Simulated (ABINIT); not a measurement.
# SiC (Moissanite 3C) (F-43m) in ABINIT: further runs

Aim: see how the results for SiC (Moissanite 3C) move with the level of theory and the settings. Levels: LDA, PBE. Tasks: single point, relaxation of cell and atoms.

All numbers are computed with ABINIT 10.8.3 (patched build); they aren't measurements. Logs are shortened: lines on timing, memory, paths and dates and some standing lists are left out, and cuts for length are marked. The log counts tension as positive stress, the text compression.

**Measured values to compare with.**

From “Insight into the structural, elastic and electronic properties of a new orthorhombic 6O-SiC polytype”, 2020, pmc:7200658, for a bulk crystal of SiC: band gap 2.4 eV (indirect).

The results are compared with them further down.

### Step 1. Starting point

It takes space group F-43m (No. 216, cubic). Conventional cell: a = 4.358 Å, b = 4.358 Å, c = 4.358 Å, α = 90.00°, β = 90.00°, γ = 90.00°. Around Si (site symmetry -43m) lie 4 C at 1.89 Å. C (site symmetry -43m) is surrounded by 4 Si at 1.89 Å.

### Step 2. Single point, LDA

Contents of run.abi:

```
# Pseudopotentials
pp_dirpath "./"
pseudos "Si.upf, C.upf"

# Structure
acell 3.0815713524 3.0815713524 3.0815713524 Angstrom
rprim
     0.0000000000     0.7071067812     0.7071067812
     0.7071067812     0.0000000000     0.7071067812
     0.7071067812     0.7071067812     0.0000000000
ntypat 2
znucl 14 6
natom 2
typat 1 2
xred
     0.0000000000     0.0000000000     0.0000000000
     0.7500000000     0.7500000000     0.7500000000

# Plane-wave basis
ecut 37.0

# k points
kptopt 1
ngkpt 8 8 8
nshiftk 1
shiftk 0.0 0.0 0.0

# Exchange and correlation
ixc 7

# Bands and occupations
nband 8
occopt 3
tsmear 0.00183747

# SCF cycle
nstep 100
tolvrs 1.0e-10

# Output
iomode 3
prtwf 0
prtden 0
prteig 0
prtebands 0
enunit 1
```

Potentials or basis: PseudoDojo NC SR LDA v0.4.1 standard.

The run is started by

```sh
abinit run.abi > log 2>&1
```

run.abo:

```text
.Version 10.8.3 of ABINIT
 Symmetries : space group F-4 3 m (#216); Bravais cF (face-center cubic)
================================================================================
 Values of the parameters that define the memory need of the present run
     intxc =       0    ionmov =       0      iscf =       7    lmnmax =       6
     lnmax =       6     mgfft =      32  mpssoang =       3    mqgrid =    3001
     natom =       2  nloc_mem =       1    nspden =       1   nspinor =       1
    nsppol =       1      nsym =      24    n1xccc =    2501    ntypat =       2
    occopt =       3   xclevel =       1
       mpw =        1514          nfft =       32768          nkpt =          29
================================================================================
================================================================================

--------------------------------------------------------------------------------
------------- Echo of variables that govern the present computation ------------
--------------------------------------------------------------------------------
 -outvars: echo values of preprocessed input variables --------
            acell      5.8233258935E+00  5.8233258935E+00  5.8233258935E+00 Bohr
              amu      2.80855000E+01  1.20110000E+01
             ecut      3.70000000E+01 Hartree
           enunit           1
              ixc           7
         kptrlatt        8    0    0      0    8    0      0    0    8
          kptrlen      4.65866071E+01
            natom           2
            nband           8
            ngfft          32      32      32
             nkpt          29
            nstep         100
             nsym          24
           ntypat           2
           occopt           3
           prtden           0
        prtebands           0
           prteig           0
            prtwf           0
            rprim      0.0000000000E+00  7.0710678120E-01  7.0710678120E-01
                       7.0710678120E-01  0.0000000000E+00  7.0710678120E-01
                       7.0710678120E-01  7.0710678120E-01  0.0000000000E+00
          spgroup         216
           tolvrs      1.00000000E-10
           tsmear      1.83747000E-03 Hartree
            typat      1  2
           xangst      0.0000000000E+00  0.0000000000E+00  0.0000000000E+00
                       3.2685000001E+00  3.2685000001E+00  3.2685000001E+00
            xcart      0.0000000000E+00  0.0000000000E+00  0.0000000000E+00
                       6.1765698426E+00  6.1765698426E+00  6.1765698426E+00
             xred      0.0000000000E+00  0.0000000000E+00  0.0000000000E+00
                       7.5000000000E-01  7.5000000000E-01  7.5000000000E-01
            znucl       14.00000    6.00000

================================================================================

 chkinp: Checking input parameters for consistency.

[... 88 lines left out ...]
force_length_stats: {min:   0.00000000E+00, max:   0.00000000E+00, mean:   0.00000000E+00, }
...

 Integrated electronic density in atomic spheres:
 ------------------------------------------------
 Atom  Sphere_radius  Integrated_density
    1        2.00000          1.94546505
    2        2.00000          4.20941694
================================================================================

 ----iterations are completed or convergence reached----

 Mean square residual over all n,k,spin=   27.909E-08; max=  40.743E-06
 reduced coordinates (array xred) for    2 atoms
       0.000000000000      0.000000000000      0.000000000000
       0.750000000000      0.750000000000      0.750000000000
 rms dE/dt=  0.0000E+00; max dE/dt=  0.0000E+00; dE/dt below (all hartree)
    1       0.000000000000      0.000000000000      0.000000000000
    2       0.000000000000      0.000000000000      0.000000000000

 cartesian coordinates (angstrom) at end:
    1      0.00000000000000     0.00000000000000     0.00000000000000
    2      3.26850000005054     3.26850000005054     3.26850000005054

 cartesian forces (hartree/bohr) at end:
    1     -0.00000000000000    -0.00000000000000    -0.00000000000000
    2     -0.00000000000000    -0.00000000000000    -0.00000000000000
 frms,max,avg= 0.0000000E+00 0.0000000E+00   0.000E+00  0.000E+00  0.000E+00 h/b

 cartesian forces (eV/Angstrom) at end:
    1     -0.00000000000000    -0.00000000000000    -0.00000000000000
    2     -0.00000000000000    -0.00000000000000    -0.00000000000000
 frms,max,avg= 0.0000000E+00 0.0000000E+00   0.000E+00  0.000E+00  0.000E+00 e/A
 length scales=  5.823325893479  5.823325893479  5.823325893479 bohr
              =  3.081571352400  3.081571352400  3.081571352400 angstroms
 Fermi (or HOMO) energy (eV) =   7.77591   Average Vxc (eV)= -11.46605
 Eigenvalues (   eV  ) for nkpt=  29  k points:
 kpt#   1, nband=  8, wtk=  0.00195, kpt=  0.0000  0.0000  0.0000 (reduced coord)
  -8.21871    7.10657    7.10657    7.10657   13.39204   14.30931   14.30931   14.30931
 prteigrs : prtvol=0 or 1, do not print more k-points.

--- !EnergyTerms
iteration_state     : {dtset: 1, }
comment             : Components of total free energy in Hartree
kinetic             :  5.91848934518184E+00
hartree             :  1.15542773012378E+00
xc                  : -3.77802530531690E+00
Ewald energy        : -1.04656108773520E+01
psp_core            :  6.31415798579652E-01
local_psp           : -4.07529833700130E+00
non_local_psp       :  2.97225136806367E-01
internal            : -1.03163765089786E+01
'-kT*entropy'       : -1.21775847986336E-09
total_energy        : -1.03163765101964E+01
total_energy_eV     : -2.80722905877919E+02
band_energy         :  3.63837588724547E-01
...

 Cartesian components of stress tensor (hartree/bohr^3)
  sigma(1 1)=  1.77005126E-04  sigma(3 2)=  0.00000000E+00
  sigma(2 2)=  1.77005126E-04  sigma(3 1)=  0.00000000E+00
  sigma(3 3)=  1.77005126E-04  sigma(2 1)=  0.00000000E+00

-Cartesian components of stress tensor (GPa)         [Pressure= -5.2077E+00 GPa]
- sigma(1 1)=  5.20767061E+00  sigma(3 2)=  0.00000000E+00
- sigma(2 2)=  5.20767061E+00  sigma(3 1)=  0.00000000E+00
- sigma(3 3)=  5.20767061E+00  sigma(2 1)=  0.00000000E+00

== END DATASET(S) ==============================================================
================================================================================

 -outvars: echo values of variables after computation  --------
            acell      5.8233258935E+00  5.8233258935E+00  5.8233258935E+00 Bohr
           etotal     -1.0316376510E+01
            fcart     -0.0000000000E+00 -0.0000000000E+00 -0.0000000000E+00
                      -0.0000000000E+00 -0.0000000000E+00 -0.0000000000E+00
            rprim      0.0000000000E+00  7.0710678120E-01  7.0710678120E-01
                       7.0710678120E-01  0.0000000000E+00  7.0710678120E-01
                       7.0710678120E-01  7.0710678120E-01  0.0000000000E+00
           strten      1.7700512630E-04  1.7700512630E-04  1.7700512630E-04
                       0.0000000000E+00  0.0000000000E+00  0.0000000000E+00
           xangst      0.0000000000E+00  0.0000000000E+00  0.0000000000E+00
                       3.2685000001E+00  3.2685000001E+00  3.2685000001E+00
             xred      0.0000000000E+00  0.0000000000E+00  0.0000000000E+00
                       7.5000000000E-01  7.5000000000E-01  7.5000000000E-01
 Calculation completed.
```

Run time: 9.3 s. Hardware: 1 thread of Intel Xeon at 2.70GHz, shared host; peak memory 0.06 GiB.

What came out:

* Free energy: -280.7229 eV
* Pressure: -5.2 GPa
* Band gap on the k mesh: 1.33 eV, indirect (least direct gap 4.53 eV)
* Valence electrons inside the program's atomic spheres: Si 1.95; C 4.21

Levels at points of the mesh, in eV from the valence-band top:
```csv
k point,band 1,band 2,band 3,band 4,band 5,band 6,band 7,band 8
"(0.00, 0.00, 0.00)",-15.33,0.00,0.00,0.00,6.29,7.20,7.20,7.20
"(0.50, 0.00, 0.00)",-11.71,-8.56,-1.06,-1.06,5.39,7.15,7.15,9.93
"(0.50, 0.50, 0.00)",-10.22,-7.83,-3.20,-3.20,1.33,4.20,13.82,13.82
```

### Step 3. Single point, PBE

Contents of run.abi:

```
pp_dirpath "./"
pseudos "Si.upf, C.upf"

acell 3.0815713524 3.0815713524 3.0815713524 Angstrom
rprim
     0.0000000000     0.7071067812     0.7071067812
     0.7071067812     0.0000000000     0.7071067812
     0.7071067812     0.7071067812     0.0000000000
ntypat 2
znucl 14 6
natom 2
typat 1 2
xred
     0.0000000000     0.0000000000     0.0000000000
     0.7500000000     0.7500000000     0.7500000000

ecut 37.0

kptopt 1
ngkpt 8 8 8
nshiftk 1
shiftk 0.0 0.0 0.0

ixc 11

nband 8
occopt 3
tsmear 0.05 eV

nstep 100
tolvrs 1.0e-10

iomode 3
prtwf 0
prteig 0
prtebands 0
prtden 1
prtvha 1
prtvclmb 1
prtpot 1
prtelf 1
```

Potentials or basis: PseudoDojo NC SR PBE v0.4.1 standard.

The run is started by

```sh
abinit run.abi > log 2>&1
```

Wall time 9.2 s (1 thread of Intel Xeon at 2.70GHz, shared host); peak memory 0.06 GiB.

It converged, with:

```
Free energy                                           : -279.4552 eV
Pressure                                              : 3.0 GPa
Band gap on the k mesh                                : 1.36 eV, indirect (least direct gap 4.55 eV)
Valence electrons inside the program's atomic spheres : Si 1.93; C 4.23
```

Levels at points of the mesh, in eV from the valence-band top:
```tsv
k point	band 2	band 3	band 4	band 5	band 6	band 7
(0.00, 0.00, 0.00)	0.00	0.00	0.00	6.22	7.31	7.31
(0.50, 0.00, 0.00)	-8.54	-1.05	-1.05	5.43	7.23	7.23
(0.50, 0.50, 0.00)	-7.80	-3.19	-3.19	1.36	4.33	14.00
```

### Step 4. Relaxation of cell and atoms, LDA

Contents of run.abi:

```
# Pseudopotentials
pp_dirpath "./"
pseudos "Si.upf, C.upf"

# Structure
acell 5.8233258895 5.8233258895 5.8233258895
rprim
     0.0000000000     0.7071067812     0.7071067812
     0.7071067812     0.0000000000     0.7071067812
     0.7071067812     0.7071067812     0.0000000000
ntypat 2
znucl 14 6
natom 2
typat 1 2
chkprim 0
chksymtnons 0
tolsym 1.0e-6
xred
            0.0            0.0            0.0
            3/4            3/4            3/4

# Plane-wave basis
ecut 1115.666836 eV
ecutsm 0.5

# k points
kptopt 1
ngkpt 8 8 8
nshiftk 1
shiftk 0.0 0.0 0.0

# Exchange and correlation
ixc 7

# Bands and occupations
nband 8
occopt 3
tsmear 0.00183747

# SCF cycle
nstep 80
tolvrs 1.0e-12

# Output
iomode 3
prteig 0
prtebands 0
prtwf 0
prtden 0

# Relaxation
ionmov 2
optcell 2
ntime 50
tolmxf 2.0e-5
dilatmx 1.08
```

Potentials or basis: PseudoDojo NC SR LDA v0.4.1 standard.

The run is started by

```sh
abinit run.abi > log 2>&1
```

run.abo:

```text
.Version 10.8.3 of ABINIT
 Symmetries : space group F-4 3 m (#216); Bravais cF (face-center cubic)
================================================================================
 Values of the parameters that define the memory need of the present run
     intxc =       0    ionmov =       2      iscf =       7    lmnmax =       6
     lnmax =       6     mgfft =      40  mpssoang =       3    mqgrid =    3001
     natom =       2  nloc_mem =       1    nspden =       1   nspinor =       1
    nsppol =       1      nsym =      24    n1xccc =    2501    ntypat =       2
    occopt =       3   xclevel =       1
       mpw =        2221          nfft =       64000          nkpt =          29
================================================================================
================================================================================

--------------------------------------------------------------------------------
------------- Echo of variables that govern the present computation ------------
[... 544 lines left out ...]
- sigma(3 3)=  3.38699886E-04  sigma(2 1)=  0.00000000E+00

== END DATASET(S) ==============================================================
================================================================================

 -outvars: echo values of variables after computation  --------
            acell      5.7802880624E+00  5.7802880624E+00  5.7802880624E+00 Bohr
           etotal     -1.0316770572E+01
            fcart     -0.0000000000E+00 -0.0000000000E+00 -0.0000000000E+00
                      -0.0000000000E+00 -0.0000000000E+00 -0.0000000000E+00
            rprim      0.0000000000E+00  7.0710678119E-01  7.0710678119E-01
                       7.0710678119E-01  0.0000000000E+00  7.0710678119E-01
                       7.0710678119E-01  7.0710678119E-01  0.0000000000E+00
           strten      1.1512175123E-08  1.1512175125E-08  1.1512175124E-08
                       0.0000000000E+00  0.0000000000E+00  0.0000000000E+00
           xangst      0.0000000000E+00  0.0000000000E+00  0.0000000000E+00
                       3.2443438470E+00  3.2443438470E+00  3.2443438470E+00
             xred      0.0000000000E+00  0.0000000000E+00  0.0000000000E+00
                       7.5000000000E-01  7.5000000000E-01  7.5000000000E-01
 Calculation completed.
```

It took 51 s on 1 thread of Arm Neoverse V1, shared host; peak memory 0.08 GiB.

Results:

* Free energy: -280.7336 eV
* Relaxed volume: 10.12 Å³/atom
* Relaxed cell: a = 3.059 Å, b = 3.059 Å, c = 3.059 Å, α = 60.00°, β = 60.00°, γ = 60.00°
* Space group after relaxing (to 0.05 Å): F-43m (No. 216)
* Energy gained by relaxing: 3.5 meV/atom
* Ionic steps: 4
* Pressure after relaxing: 0.0 GPa
* Band gap on the k mesh: 1.31 eV, indirect (least direct gap 4.55 eV)

The path:
```
step  energy change (eV)  largest force (eV/Å)  pressure (GPa)  volume (Å³)
   1              0.0000                0.0000           -4.87        20.69
   2             -0.0063                0.0000           -1.65        20.39
   3             -0.0070                0.0000            0.04        20.23
   4             -0.0070                0.0000            0.00        20.24
```

Final structure:
```
Si C
1.0
     0.00000    2.16290    2.16290
     2.16290    0.00000    2.16290
     2.16290    2.16290    0.00000
Si C
1 1
Direct
  0.00000 0.00000 0.00000
  0.75000 0.75000 0.75000
```

A k mesh can miss the band edges. Expect the measured gap to be larger: semilocal functionals such as LDA lack the derivative discontinuity.

### Step 5. Single point, LDA (cell relaxed)

Contents of run.abi:

```
pp_dirpath "./"
pseudos "Si.upf, C.upf"

acell 5.7802880637 5.7802880637 5.7802880637
rprim
     0.0000000000     0.7071067812     0.7071067812
     0.7071067812     0.0000000000     0.7071067812
     0.7071067812     0.7071067812     0.0000000000
ntypat 2
znucl 14 6
natom 2
typat 1 2
xred
     0.0000000000     0.0000000000     0.0000000000
     0.7500000000     0.7500000000     0.7500000000
chkprim 0
chksymtnons 0
tolsym 1.0e-6

ecut 1115.666836 eV

kptopt 1
ngkpt 8 8 8
nshiftk 1
shiftk 0.0 0.0 0.0

ixc 7

nband 8
occopt 3
tsmear 0.05 eV

nstep 100
tolvrs 1.0e-10

iomode 3
prtwf 0
prteig 0
prtebands 0
enunit 2
prtden 1
prtvha 1
prtvclmb 1
prtpot 1
prtelf 1
```

Potentials or basis: PseudoDojo NC SR LDA v0.4.1 standard.

The run is started by

```sh
abinit run.abi > log 2>&1
```

run.abo:

```text
.Version 10.8.3 of ABINIT
 Symmetries : space group F-4 3 m (#216); Bravais cF (face-center cubic)
================================================================================
 Values of the parameters that define the memory need of the present run
     intxc =       0    ionmov =       0      iscf =       7    lmnmax =       6
     lnmax =       6     mgfft =      36  mpssoang =       3    mqgrid =    3001
     natom =       2  nloc_mem =       1    nspden =       1   nspinor =       1
    nsppol =       1      nsym =      24    n1xccc =    2501    ntypat =       2
    occopt =       3   xclevel =       1
       mpw =        1732          nfft =       46656          nkpt =          29
================================================================================
================================================================================

--------------------------------------------------------------------------------
------------- Echo of variables that govern the present computation ------------
[... 222 lines left out ...]
- sigma(3 3)=  8.00963810E-02  sigma(2 1)=  0.00000000E+00

== END DATASET(S) ==============================================================
================================================================================

 -outvars: echo values of variables after computation  --------
            acell      5.7802880637E+00  5.7802880637E+00  5.7802880637E+00 Bohr
           etotal     -1.0316774003E+01
            fcart     -0.0000000000E+00 -0.0000000000E+00 -0.0000000000E+00
                      -0.0000000000E+00 -0.0000000000E+00 -0.0000000000E+00
            rprim      0.0000000000E+00  7.0710678120E-01  7.0710678120E-01
                       7.0710678120E-01  0.0000000000E+00  7.0710678120E-01
                       7.0710678120E-01  7.0710678120E-01  0.0000000000E+00
           strten      2.7224206546E-06  2.7224206546E-06  2.7224206546E-06
                       0.0000000000E+00  0.0000000000E+00  0.0000000000E+00
           xangst      0.0000000000E+00  0.0000000000E+00  0.0000000000E+00
                       3.2443438478E+00  3.2443438478E+00  3.2443438478E+00
             xred      0.0000000000E+00  0.0000000000E+00  0.0000000000E+00
                       7.5000000000E-01  7.5000000000E-01  7.5000000000E-01
 Calculation completed.
```

Run time: 12 s. Hardware: 1 thread of Arm Neoverse V1, shared host; peak memory 0.07 GiB.

What came out:

```yaml
Free_energy: -280.7337 eV
Pressure: -0.1 GPa
Band_gap_on_the_k_mesh: 1.31 eV, indirect (least direct gap 4.55 eV)
Valence_electrons_inside_the_program's_atomic_spheres: Si 2.00; C 4.28
```

Levels at points of the mesh, in eV from the valence-band top:
| k point | band 2 | band 3 | band 4 | band 5 | band 6 | band 7 |
| --- | --- | --- | --- | --- | --- | --- |
| (0.00, 0.00, 0.00) | 0.00 | 0.00 | 0.00 | 6.55 | 7.36 | 7.36 |
| (0.50, 0.00, 0.00) | -8.69 | -1.06 | -1.06 | 5.59 | 7.24 | 7.24 |
| (0.50, 0.50, 0.00) | -7.90 | -3.24 | -3.24 | 1.31 | 4.28 | 14.07 |

A k mesh can miss the band edges.

[end of part 1 of 2]
